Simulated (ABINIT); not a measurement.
Crystal: SmS.

```
Sm S
1.0
     0.00000    2.94000    2.94000
     2.94000    0.00000    2.94000
     2.94000    2.94000    0.00000
Sm S
1 1
Direct
  0.50000 0.50000 0.50000
  0.00000 0.00000 0.00000
```

Base run:

```yaml
Program: ABINIT 10.8.3 (patched build)
Functional: PBE
Potentials_or_basis: JTH PAW PBE v2.0
Cutoff: 544 eV
k_mesh: 6 × 6 × 6
Occupations: fermi-dirac, width 0.05 eV
Spin: collinear spin, ferromagnetic start
Starting_moments: "[5.0, 0.0] μB"
```

Its results: band gap on the k mesh none (metal or under the smearing width); pressure -2.4 GPa; net moment 5.92 μB per cell; site moments Sm +5.61; S -0.06 μB.

Q: The run is repeated on the same cell with these changes: k mesh from 6 × 6 × 6 to 3 × 3 × 3. What comes out?

A: Band gap on the k mesh none (metal or under the smearing width); pressure -2.9 GPa; net moment 5.83 μB per cell; site moments Sm +5.58; S -0.07 μB.

Caveats: some runs use coarse meshes; the magnetic or orbital state may not be the lowest; spin-orbit coupling is left out, which moves the levels of the heavy elements; without U or exact exchange the f levels are misplaced, which can close gaps and shift moments and volumes.

Timing: of two timed runs behind this (PBE single point; inputs of 2 atoms), the shorter took 31 s of wall time and the longer 78 s, on one thread of Intel Xeon Platinum 8488C (Sapphire Rapids). Launch command: `abinit run.abi > log 2>&1`. The hosts were shared with other jobs, which can slow a run.
